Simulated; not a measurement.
## CdInS₂: distorted cells

All numbers below come from DFT PBE, scalar-relativistic, plane waves, PAW.

Plane waves to 420 eV, a k mesh through Γ of 12×12×6 on the computed 4-atom cell and Gaussian smearing (0.10 eV); no spin polarisation.

Reference cell:

```yaml
crystal:
  lattice:
    - [3.86950, 0.00000, 0.00000]
    - [-1.93475, 3.35108, 0.00000]
    - [0.00000, 0.00000, 6.81053]
  atoms:
    - { symbol: Cd, position: [0.00000, 0.00000, 0.00000] }
    - { symbol: In, position: [0.00000, 0.00000, 0.50000] }
    - { symbol: S, position: [0.66667, 0.33333, 0.75505] }
    - { symbol: S, position: [0.33333, 0.66667, 0.24495] }
```

Each variant moves atoms of this cell by the vectors given, if any (Å), and then applies a symmetric strain (tensor components, Cartesian axes). The reference cell isn't relaxed at this level. Energies are per atom at zero smearing, counted from the lowest variant. Pressure is positive in compression.

1. strain (xx yy zz yz xz xy, %) 5.72 5.72 -3.28 0.00 0.00 0.00; moves: S3 (0.000, 0.000, 0.085); S4 (0.000, 0.000, -0.085)
2. strain (xx yy zz yz xz xy, %) -1.12 -0.69 -2.40 -0.39 -0.67 -0.37; moves: Cd1 (-0.023, 0.040, 0.000); In2 (0.013, -0.023, 0.000); S3 (0.010, -0.005, 0.015); S4 (-0.001, -0.012, -0.015)
3. strain (xx yy zz yz xz xy, %) -1.35 -1.35 -7.35 0.00 0.00 0.00; moves: S3 (0.000, 0.000, 0.141); S4 (0.000, 0.000, -0.141)

```tsv
result	ΔE (meV/atom)	P (GPa)	largest force (eV/Å)
A	0.0	3.15	0.13
B	32.6	-3.12	0.11
C	87.5	9.98	0.84
```

(1) Which variant gave which result?

Spin polarisation was left out, and a magnetic state may lie lower.

Results:

(1) A is 2, B is 1, C is 3. The pressure falls as the cell grows: from the smallest volume to the largest the variants are 3, 2, 1.

Run times: 3 timed runs behind this (PBE single point; inputs of 4 atoms) took 8.4 to 34 s of wall time each, on one thread (processor not recorded). Launch command: `dft run input.yaml --threads 1 --pin off --max-ram 1331MiB --backend cpu --events-out ev --progress --plain --runs-dir out`. The program was a development build.
